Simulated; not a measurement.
**ZrO2: field gradients at two levels of theory**

Cell: a COD entry whose atoms were relaxed with PBE, the cell held.

```cif
data_ZrO2
_symmetry_space_group_name_H-M 'Pca2_1'
_symmetry_Int_Tables_number 29
_cell_length_a 5.2600
_cell_length_b 5.0680
_cell_length_c 5.0770
_cell_angle_alpha 90.000
_cell_angle_beta 90.000
_cell_angle_gamma 90.000
loop_
_atom_site_label
_atom_site_type_symbol
_atom_site_symmetry_multiplicity
_atom_site_Wyckoff_symbol
_atom_site_fract_x
_atom_site_fract_y
_atom_site_fract_z
Zr Zr 4 a 0.9690 0.7329 0.7535
O5 O 4 a 0.6315 0.9287 0.8894
O9 O 4 a 0.7672 0.4610 0.0011
```

One atom of each set is listed.

First run. All values are calculated (DFT, PBE, plane waves and PAW, scalar-relativistic, 420 eV cutoff, Γ-centred 4×5×5 k-points, Fermi–Dirac smearing 0.02 eV), not measured.

| site | V_zz (10²¹ V/m²) | η |
| --- | --- | --- |
| Zr | 4.42 | 0.82 |
| O5 | -2.53 | 0.65 |
| O9 | 2.09 | 0.23 |

Second run. The same atoms and settings, except that the functional is LDA.

Problem. Given the first result, estimate the second.

Solution. 

```
site   V_zz     η  change of V_zz
  Zr   4.50  0.82           +0.08
  O5  -2.31  0.82           +0.22
  O9   2.11  0.20           +0.02
```

The largest change of V_zz is on O5, from -2.53 to -2.31. In per cent, |V_zz| changes by +2 on Zr, -9 to +1 on O (all sites that start above 0.5). Where |V_zz| stays above 0.1, η moves most on O5, from 0.65 to 0.82.

Without spin–orbit coupling (the program notes it for Zr) the gradients can shift by some per cent, and by up to a factor of two, as the program warns.
For the first run: At this cell the PBE pressure is 6 GPa, so with PBE the cell would grow if it were relaxed.
For the second run: At this cell the LDA pressure is -7 GPa, so with LDA the cell would shrink if it were relaxed.

Run times: of two timed runs behind this (inputs of 12 atoms), the shorter took 32 s of wall time and the longer 1.7 min, on one thread of Arm Neoverse V1. Launch command: `dft run input.yaml --threads 1 --pin off --max-ram 2560MiB --backend cpu --events-out ev --progress --plain --runs-dir out`. The hosts were shared with other jobs. The program was a development build.
